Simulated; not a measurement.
Runs of the program on AlIr. Symmetry: Pm-3m, No. 221, cubic system. Conventional cell: a = 2.995 Å, b = 2.995 Å, c = 2.995 Å, α = 90.00°, β = 90.00°, γ = 90.00°. Ir (site symmetry m-3m) has 8 Al at 2.59 Å as nearest neighbours. Around Al (site symmetry m-3m) lie 8 Ir at 2.59 Å. The cell comes from a database or a generator and needn't be the stable form of this composition.

| level | cutoff (eV) | gap on the mesh (eV) | pressure (GPa) | relaxed volume (Å³/atom) |
| --- | --- | --- | --- | --- |
| r2SCAN | 500 | none | 0.0 | 13.39 |
| PBEsol | 420 | none | 0.0 | (b) |
| revPBE | 420 | none | 0.0 | 13.86 |
| BLYP | 420 | none | 0.0 | 14.20 |
| LDA | 420 | none | 0.0 | 13.08 |
| RPBE | 420 | none | 0.0 | (a) |

Alike in all rows: task relaxation of cell and atoms; potentials or basis built-in PAW; no spin polarisation; cell relaxed; k mesh 9 × 9 × 9; smearing fermi-dirac 0.05 eV.

Question: Fill in the values left out.

Answer: (a) 13.91; (b) 13.35.

Caveats: the plane-wave basis is chosen anew once the cell has moved, so the energies of steps on either side of that aren't comparable; the PAW data sets come from PBE, with cores solved anew for the run's functional, which leaves a small shift of forces and pressure.

A k mesh can miss the band edges, and the runs leave out spin-orbit coupling on Ir.

A gap of «none» marks a metal or a gap under the smearing width.

Runs at the PBE level aren't shown here.

Wall times with 2 atoms in the input: PBEsol cell relaxation, 2.5 s; revPBE cell relaxation, 2.6 s; RPBE cell relaxation, 2.6 s; BLYP cell relaxation, 2.8 s; LDA cell relaxation, 3 s; r2SCAN cell relaxation, 4.3 s. They ran on 2 threads of AMD EPYC 7R13 (Zen 3). Each time covers all that its run computed. The hosts were shared, and the program was a development build.
